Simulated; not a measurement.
Crystal: NbW.

```
CELL_PARAMETERS angstrom
1.61743 -2.27363 0.00000
1.61743 2.27363 0.00000
0.00000 0.00000 4.59849
ATOMIC_POSITIONS crystal
W 0.50000 0.50000 0.50000
Nb 0.00000 0.00000 0.00000
```

The cell comes from a database or a generator and needn't be the stable form of this composition.

| Quantity | Value |
| --- | --- |
| Program | unnamed code |
| Task | single point |
| Functional | PBE |
| Potentials or basis | all-electron LAPW, scalar-relativistic |
| Cutoff | 273 eV (chosen from the basis error) |
| Basis error allowed | 0.001 eV/atom |
| k mesh | 10 × 10 × 6 |
| Occupations | fermi-dirac, width 0.05 eV |
| Spin | no spin polarisation |

On this cell: pressure 0.6 GPa; largest force under 0.003 eV/Å; band gap on the k mesh none (metal or under the smearing width).

The same run follows on a disturbed copy (atoms moved at random, drawn with an rms of 0.05 Å):

```
W Nb
1.0
     1.61743   -2.27363    0.00000
     1.61743    2.27363    0.00000
     0.00000    0.00000    4.59849
W Nb
1 1
Direct
  0.49160 0.50511 0.50362
  0.99746 0.01451 0.00311
```

**Question.** What does the disturbed cell give?

**Answer.** The energy (extrapolated to zero smearing) moves by +1.3 meV/atom; pressure 0.6 GPa; largest force 0.192 eV/Å; band gap on the k mesh none (metal or under the smearing width).

Forces on the atoms (eV/Å):
```
W    0.183  0.050 -0.026
Nb  -0.183 -0.050  0.026
```

Stress tensor (GPa, compression positive):
```
 0.27 -0.01  0.00
-0.01  0.78  0.00
 0.00  0.00  0.67
```

Of two timed runs behind this (PBE single point; inputs of 2 atoms), the shorter took 43 s of wall time and the longer 2.8 min, on one thread of Intel Xeon Platinum 8488C (Sapphire Rapids). Launch command: `dft run input.yaml --threads 1 --pin off --max-ram 3072MiB --backend cpu --events-out ev --progress --plain --runs-dir out`. The hosts were shared, so the times are rough. The program was a development build.
